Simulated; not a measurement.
## Ta2N: the effect of functional

The system is Ta2N.

```
Ta N
1.0
     3.09197    0.00000    0.00000
    -1.54598    2.67772    0.00000
     0.00000    0.00000    4.83716
Ta N
2 1
Direct
  0.33333 0.66667 0.25471
  0.66667 0.33333 0.74529
  0.00000 0.00000 0.00000
```

The cell comes from a database or a generator and needn't be the stable form of this composition.

The cell isn't the ideal one: volume scaled by 0.98.

Alike in all runs:

* Program: an electronic-structure code
* Task: single point
* Potentials or basis: all-electron LAPW, scalar-relativistic
* Cutoff: 342 eV (chosen from the basis error)
* Basis error allowed: 0.002 eV/atom
* k mesh: 10 × 10 × 6
* Occupations: fermi-dirac, width 0.05 eV
* Spin: no spin polarisation

Problem. One run gave: pressure -9.2 GPa; largest force 0.34 eV/Å. Which functional did it use?
A. r2SCAN
B. LDA
C. PBEsol

Solution. B.

```csv
functional,pressure (GPa),largest force (eV/Å)
LDA,-9.2,0.34
PBEsol,-3.6,0.19
r2SCAN,0.6,0.22
```

Wall time of the runs with 3 atoms in the input: PBEsol single point, 31 s; LDA single point, 31 s; r2SCAN single point, 36 s. They ran on 2 threads of Arm Neoverse V1. This isn't a like-for-like benchmark. The hosts were shared, so the times are rough. The program was a development build.
